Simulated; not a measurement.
NaHg2: one input, then a changed one

The cell is COD entry 2310236, as deposited and not checked against the literature; nothing was relaxed. The listed cell was then made from it by scaling, straining or moving an atom.

First run: DFT, PBE, all-electron LAPW, scalar-relativistic.

Command: `dft run input.yaml --threads 1 --pin off --max-ram 4096MiB --backend cpu --events-out ev --progress --plain --runs-dir out` The run took 110 s on 1 thread of AMD EPYC (Zen 3), on a shared host, peak memory 0.6 GiB.

```yaml
crystal:
  lattice:
    - [5.0705631018, 0.0, 0.0]
    - [-2.5352815509, 4.3912364577, 0.0]
    - [0.0, 0.0, 3.2570987314]
  atoms:
    - { symbol: Na, position: [0.0, 0.0, 0.0] }
    - { symbol: Hg, position: [0.3333333333, 0.6666666667, 0.5] }
    - { symbol: Hg, position: [0.6666666667, 0.3333333333, 0.5] }
kpoints:
  mp_grid: { grid: [8, 8, 10] }
scf:
  occupations: { method: fermi_dirac, width: 0.05 }
hamiltonian:
  xc: pbe
  pseudopotentials: { kind: all_electron, lapw: { basis_error: 0.001 } }
output:
  forces: true
  stress: true
  eigenvalues: true
```

Result: converged; pressure 2.00 GPa; 8 SCF iterations.

No spin–orbit coupling, which matters for the heavy atoms here.

The input is then changed:

```diff
@@ -9,9 +9,9 @@
     - { symbol: Hg, position: [0.6666666667, 0.3333333333, 0.5] }
 kpoints:
-  mp_grid: { grid: [8, 8, 10] }
+  mp_grid: { grid: [4, 4, 5] }
 scf:
   occupations: { method: fermi_dirac, width: 0.05 }
 hamiltonian:
-  xc: pbe
+  xc: pbesol
   pseudopotentials: { kind: all_electron, lapw: { basis_error: 0.001 } }
 output:
```

Predict the outcome of the changed run.

It converged; pressure -0.71 GPa; 9 SCF iterations.
